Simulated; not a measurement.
**SiP2O7 — electrostatic potentials at the O nuclei**

Cell: a Materials Project structure (computed, not necessarily an observed phase), its atoms then relaxed with PBE in this cell.

Space group P6_3/m (No. 176); a = 4.7133, c = 11.9971 Å, γ = 120.00°.

```
site  Wyckoff  site symmetry       x       y       z
  Si       2b           -3..  0.0000  0.0000  0.5000
   P       4f            3..  0.6667  0.3333  0.3804
  O7      12i              1  0.2731  0.3285  0.5867
 O11       2d           -6..  0.6667  0.3333  0.2500
```

One atom of each set is listed.

All values are calculated (DFT, PBE, plane waves and PAW, scalar-relativistic, 420 eV cutoff, Γ-centred 6×6×2 k-points, Fermi–Dirac smearing 0.02 eV), not measured.

The potential at a nucleus is that of all electrons and the other nuclei. A higher potential binds the core electrons more strongly, so differences between sites of one element are the initial-state part of core-level shifts.

**Question.** Rank the O sites by the potential at the nucleus, lowest first, and give each against the lowest.
A. O11: 2 P at 1.56 Å, angle 180°
B. O7: 1 P at 1.52 Å, 1 Si at 1.77 Å, angle 138°

**Answer.** B (0.00 V), A (1.11 V).

At this cell the PBE pressure is 4 GPa, with principal stresses up to 6 GPa in size, so it isn't the equilibrium cell of PBE.

The run behind this (20 atoms in its input) took 50 s of wall time on one thread of Intel Xeon Platinum 8488C (Sapphire Rapids), with a peak memory of 0.66 GiB. Command: `dft run input.yaml --threads 1 --pin off --max-ram 2560MiB --backend cpu --events-out ev --progress --plain --runs-dir out`. The host was shared, so the time is rough. The program was a development build.
